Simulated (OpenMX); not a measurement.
Crystal: BiO.

```
Bi O
1.0
     1.99990    1.15464    3.12233
    -1.99990    1.15464    3.12233
     0.00000   -2.30928    3.12233
Bi O
1 1
Direct
  0.00727 0.00727 0.00727
  0.26773 0.26773 0.26773
```

The cell comes from a database or a generator and needn't be the stable form of this composition.

Base run:

```yaml
Program: OpenMX 3.8.5
Functional: PBE
Dispersion: D3
Potentials_or_basis: OpenMX 2013 PBE set, Bi8.0-s3p2d2f1, O6.0-s2p2d1, grid cutoff 500 Ry
k_mesh: 7 × 7 × 7
Occupations: fermi-dirac, width 0.05 eV
Spin: no spin polarisation
```

Its results: band gap on the k mesh none (metal or under the smearing width); pressure 2.2 GPa; largest force 0.031 eV/Å.

Task: The run is repeated on the same cell with these changes: dispersion from D3 to none. What comes out?

Result: Band gap on the k mesh none (metal or under the smearing width); pressure 3.1 GPa; largest force 0.030 eV/Å.

Dispersion adds attraction, which lowers the pressure at fixed volume and, as a term added to the energy, leaves the levels alone.

Caveats: spin-orbit coupling is left out, which moves the levels of the heavy elements; the basis of atomic orbitals isn't converged, which shifts pressures, moduli and gaps; an odd number of electrons without spin polarisation forces a metal; a magnetic or distorted state may lie lower; pairwise dispersion overbinds metals, which lowers pressure and volume (some runs).

Not every run made on this cell is shown here.

Wall-clock times with 2 atoms in the input: PBE single point, 77 s; PBE+D3 single point, 79 s. They ran on one thread of AMD EPYC 9R45 (Zen 5). Each time covers all that its run computed. The hosts were shared with other jobs.
